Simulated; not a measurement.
## How far is PAW off for NbN?

```xyz
2
Lattice="0.0000 2.2603 2.1945 2.2603 0.0000 2.1945 2.2603 2.2603 0.0000" Properties=species:S:1:pos:R:3 pbc="T T T"
Nb    2.2603    2.2603    2.1945
N     0.0000    0.0000    0.0000
```

Atoms are numbered in the order listed.

The conventional cell has a = 3.197 Å, b = 3.197 Å, c = 4.389 Å, α = 90.00°, β = 90.00°, γ = 90.00°. Nb (atom 1) has 6 N at 2.19 to 2.26 Å as nearest neighbours. N (atom 2) is surrounded by 6 Nb at 2.19 to 2.26 Å.

The cell comes from COD entry 1538667, which wasn't checked; take it as a given geometry. The listed cell was then made from it by scaling, straining or moving an atom.

Levels of theory: DFT, LDA, PAW with the program's default frozen-core files, scalar-relativistic; DFT, LDA, all-electron PAW with datasets made for the crystal, scalar-relativistic; DFT, LDA, all-electron LAPW, scalar-relativistic.

For PAW: a Γ-centred 13×13×13 k mesh, Fermi–Dirac smearing of 0.08 eV, cutoff 420 eV, no spin polarisation; the PAW files were made with PBE, and the program remakes their frozen cores for this functional. The crystal-made all-electron datasets (AE datasets) take a cutoff of 360 eV at this cell. LAPW targets a basis error of 0.25 meV/atom. The runs share mesh, smearing and spin set-up. Plane-wave (PAW) pressures include the program's estimate of the Pulay term.

Stress and pressure are positive in compression.

The change that made this cell: equal xx and yy strain of +3 %.

Spin–orbit coupling is left out, which moves gradients at and beside heavy atoms by some per cent and at worst by a factor of two.

In a metal, gradients converge slowly with the k mesh: the values move by tens of per cent from one mesh to another, at times in sign, so only the comparison on one mesh counts.

```csv
quantity,PAW,AE datasets,LAPW
pressure (GPa),-23.38,-23.40,-23.40
stress xx (GPa),-27.77,-27.80,-27.79
stress zz (GPa),-14.59,-14.61,-14.61
field gradient Vzz at Nb1 (10²¹ V/m²),?,?,–
field gradient Vzz at N2 (10²¹ V/m²),-1.04,-1.03,–
```

**Question.** Give the missing entry: row "field gradient Vzz at Nb1 (10²¹ V/m²)", column "AE datasets".

**Answer.** -5.26.

**Question.** What belongs in the row "field gradient Vzz at Nb1 (10²¹ V/m²)", column "PAW"?

**Answer.** -5.08.

Run times: 3 timed runs behind this (inputs of 2 atoms) took 4.2 to 47 s of wall time each, on one thread of Arm Neoverse V2. Launch command: `dft run input.yaml --threads 1 --pin off --max-ram 3072MiB --backend cpu --events-out ev --progress --plain --runs-dir out`. The hosts were shared, so the times are rough. The program was a development build.
